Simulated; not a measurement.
RhTe$_{2}$: strain energy, fitted

RhTe$_{2}$, P-3m1, a = 3.913 Å, c = 5.292 Å. The structure is a COD entry; whether it is the stable form wasn't checked. The program: PBEsol, PAW, 420 eV, Γ-centred 12×12×8 mesh on 3 atoms, Gaussian smearing 0.10 eV; no spin polarisation. Series: biaxial strain in the a-b plane, c and atoms relaxed; x is the strain in per cent. y is the free energy over the unstrained cell, V0 = 23.393 Å³/atom.

| x (%) | y (meV/atom) |
| --- | --- |
| -6.0 | ? |
| -4.0 | 31.70 |
| -2.0 | 7.59 |
| 0.0 | 0.00 |
| 2.0 | 7.03 |
| 4.0 | 26.81 |
| 6.0 | 58.17 |

**Question.** Fit y = c2 x² + c3 x³ to the other rows, turn c2 into a modulus, and predict the missing energy.

**Answer.** Least squares on the rows shown. y = 1.8327 x² − 0.036452 x³. In eV per unit strain² c2 is 18.33; M is the biaxial modulus (E = M V0 ε²): 18.33 × 160.2 / (23.393) = 126 GPa. At x = -6.0 the fit asked for gives 73.85 meV/atom. The run gave 73.16 meV/atom, so the fit is 0.69 meV/atom too high, 0.94 % of the span of the series, against an rms of 0.09 meV/atom on the fitted rows. The row lies outside the fitted range. With a term in x⁴ added, a fit to the same known rows predicts 74.61 meV/atom, further off still.

Wall times with 3 atoms in the input, where recorded: PBEsol single point, 14 s; PBEsol cell relaxation (6 runs), 1.7 to 2 min each. They ran on one thread (processor not recorded). Launch command: `dft run input.yaml --threads 1 --pin off --max-ram 1331MiB --backend cpu --events-out ev --progress --plain --runs-dir out`. Each time covers all that its run computed. The program was a development build.
